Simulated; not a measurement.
## Te$_{2}$Pd: what changed settings do

All trials start from this input:

```yaml
crystal:
  lattice:
    - [4.0700878408, 0.0, 0.0]
    - [-2.0350439204, 3.5247994658, 0.0]
    - [0.0, 0.0, 5.23308461]
  atoms:
    - { symbol: Te, position: [0.33333333, 0.66666667, 0.26109091] }
    - { symbol: Te, position: [0.66666667, 0.33333333, 0.73890909] }
    - { symbol: Pd, position: [0.0, 0.0, 0.0] }
basis:
  ecutwfc: 420
kpoints:
  mp_grid: { grid: [6, 6, 4] }
hamiltonian:
  xc: pbe
scf:
  occupations: { method: gaussian, width: 0.1 }
output:
  forces: true
  stress: true
  eigenvalues: true
```

Command:

```bash
dft run input.yaml --threads 1 --pin off --max-ram 1331MiB --backend cpu --events-out ev --progress --plain --runs-dir out
```

The run converges in 6 SCF iterations on 24 irreducible k-points: pressure 1.30 GPa, largest force 0.080 eV/Å, no gap.

These settings were drawn at random to show what each does; none of the numbers is a converged property of the crystal. Each trial's input is given as a difference from the reference's; energies are extrapolated to zero smearing where there is one, and pressure is positive in compression. Charged cells sit in a uniform background, and their pressures hang on that convention.

Trial 1:

```diff
 basis:
-  ecutwfc: 420
+  ecutwfc: "8 Ha"
 kpoints:
-  mp_grid: { grid: [6, 6, 4] }
+  mp_grid: { grid: [3, 3, 2], shift: [0.5, 0.5, 0.5] }
 hamiltonian:
+  pseudopotentials: { kind: nc }
```

The run converges in 11 SCF iterations on 6 irreducible k-points: pressure -23.01 GPa (unreliable at so low a cutoff), largest force 1.836 eV/Å (unreliable too), no gap. It warns that the cutoff lies under the recommended one, 1120 eV for these potentials; that the mesh lowers the symmetry.

Trial 2:

```diff
+total_charge: 0.5
 kpoints:
-  mp_grid: { grid: [6, 6, 4] }
+  mp_grid: { grid: [3, 3, 1] }
```

The run converges in 9 SCF iterations on 3 irreducible k-points: pressure -0.77 GPa (with the neutralising background of the charged cell), largest force 0.081 eV/Å, no gap.

Trial 3 (volume scaled):

```diff
 crystal:
   lattice:
-    - [4.0700878408, 0.0, 0.0]
-    - [-2.0350439204, 3.5247994658, 0.0]
-    - [0.0, 0.0, 5.23308461]
+    - [4.3130659884, 0.0, 0.0]
+    - [-2.1565329942, 3.7352247142, 0.0]
+    - [0.0, 0.0, 5.5454919227]
 hamiltonian:
-  xc: pbe
+  xc: lda
 scf:
-  occupations: { method: gaussian, width: 0.1 }
+  occupations: { method: fermi_dirac, width: 0.028 }
```

The run converges in 7 SCF iterations on 24 irreducible k-points: pressure -12.96 GPa, largest force 1.065 eV/Å, no gap.

Trial 4:

```diff
 hamiltonian:
+  hubbard: { sites: [{ species: Pd, l: d, u_eff: 3.6 }] }
```

The run converges in 9 SCF iterations on 24 irreducible k-points: pressure 1.25 GPa, largest force 0.182 eV/Å, no gap. It warns that the count of filled bands differs between k-points. Under a U the state reached may not be the lowest.

Trial 5:

```diff
 basis:
-  ecutwfc: 420
+  ecutwfc: 330
```

The run converges in 6 SCF iterations on 24 irreducible k-points: energy 18.8 meV per atom above the reference, pressure 1.31 GPa, largest force 0.083 eV/Å, no gap. It warns that the cutoff lies under the recommended one, 420 eV for these potentials.

Trial 6:

```diff
 crystal:
   lattice:
-    - [4.0700878408, 0.0, 0.0]
-    - [-2.0350439204, 3.5247994658, 0.0]
-    - [0.0, 0.0, 5.23308461]
+    - [4.2141640885, 0.0, 0.0]
+    - [-2.1070820442, 3.6495731563, 0.0]
+    - [0.0, 0.0, 5.418329554]
 basis:
-  ecutwfc: 420
+  ecutwfc: 60
 scf:
+  max_iter: 95
```

It warns that the cutoff lies under the recommended one, 420 eV for these potentials. The SCF settles after 12 iterations, but the program refuses the result:

```text
Error: refused after 12 iterations: one_centre_occupation = 2.84e0 (threshold 2.00e0); read on the Te atom at site 1 (counted from 0), in its partial waves of l = 0. The loop had accepted its state. The figure is how many electrons the atom's PAW partial-wave expansion lays in one spin orbital inside its sphere …
```

Next try, with these keys changed back:

```diff
 basis:
-  ecutwfc: 60
+  ecutwfc: 420
```

The run converges in 6 SCF iterations on 24 irreducible k-points: energy 44.2 meV per atom above the reference, pressure -5.63 GPa, largest force 0.515 eV/Å, no gap.

Trial 7 (origin moved):

```diff
 crystal:
   atoms:
-    - { symbol: Te, position: [0.33333333, 0.66666667, 0.26109091] }
-    - { symbol: Te, position: [0.66666667, 0.33333333, 0.73890909] }
-    - { symbol: Pd, position: [0.0, 0.0, 0.0] }
+    - { symbol: Te, position: [1.2713333333, 1.1626666667, 0.80709091] }
+    - { symbol: Te, position: [1.6046666667, 0.8293333333, 1.28490909] }
+    - { symbol: Pd, position: [0.938, 0.496, 0.546] }
 hamiltonian:
-  xc: pbe
+  xc: blyp
 scf:
-  occupations: { method: gaussian, width: 0.1 }
+  occupations: { method: methfessel_paxton, width: 0.23 }
```

The run converges in 7 SCF iterations on 24 irreducible k-points: pressure 7.25 GPa, largest force 0.325 eV/Å, no gap. Forces of BLYP on these PAW sets can be off by 10 %.

Trial 8:

```diff
 basis:
-  ecutwfc: 420
+  ecutwfc: 170
 scf:
+  lower_state_search: "off"
```

The run converges in 9 SCF iterations on 24 irreducible k-points: energy 27.06 eV per atom above the reference, pressure -8.35 GPa (unreliable at so low a cutoff), largest force 1.526 eV/Å (unreliable too), no gap. It warns that the cutoff lies under the recommended one, 420 eV for these potentials.

Run times: 10 timed runs behind this (inputs of 3 atoms; 1 unconverged or failed) lasted 1.8 to 13 s of wall time each (median 5.5 s), on one thread (processor not recorded). Among them: PBE single point (6 runs), 1.8 to 6.7 s each; LDA single point, 7.3 s; BLYP single point, 7.6 s; PBE+U single point, 13 s. The times give a sense of scale, and aren't a controlled comparison. The program was a development build.
